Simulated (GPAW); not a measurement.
Runs of GPAW 26.7.0 on TlS. The structure is cubic, space group Pm-3m (No. 221). Conventional cell: a = 3.596 Å, b = 3.596 Å, c = 3.596 Å, α = 90.00°, β = 90.00°, γ = 90.00°. Tl (site symmetry m-3m) is surrounded by 8 S at 3.11 Å. Around S (site symmetry m-3m) lie 8 Tl at 3.11 Å. The cell comes from a database or a generator and needn't be the stable form of this composition.

| task | level | potentials or basis | smearing | older calculator (legacy_gpaw) | gap on the mesh (eV) | pressure (GPa) |
| --- | --- | --- | --- | --- | --- | --- |
| atomic charges | revPBE | the program's PAW data sets (release 1.2.1) made for this functional, pw | fermi-dirac 0.1 eV | yes | none | 1.6 |
| single point | PBEsol | PAW data sets generated in the run's folder for this functional, pw | gaussian 0.05 eV | - | none | -3.8 |
| single point | LDA | the program's PAW data sets (release 1.2.1) made for this functional, pw | gaussian 0.1 eV | - | none | -5.6 |
| single point | PBEsol | PAW data sets generated in the run's folder for this functional, pw | gaussian 0.02 eV | - | none | (a) |

Alike in all rows: no spin polarisation; cell as given; k mesh 7 × 7 × 7; cutoff (eV) 600.

Question: Estimate the missing entries.

Answer: (a) -3.7.

A k mesh can miss the band edges, and the runs leave out spin-orbit coupling on Tl.

A gap of «none» marks a metal or a gap under the smearing width.

Timing: 4 timed runs behind this (inputs of 2 atoms) needed 10 to 15 s of wall time each, on one thread of Arm Neoverse V1. Of these: LDA single point, 10 s; PBEsol single point (2 runs), 15 s each. This isn't a like-for-like benchmark. The hosts were shared, so the times are rough.
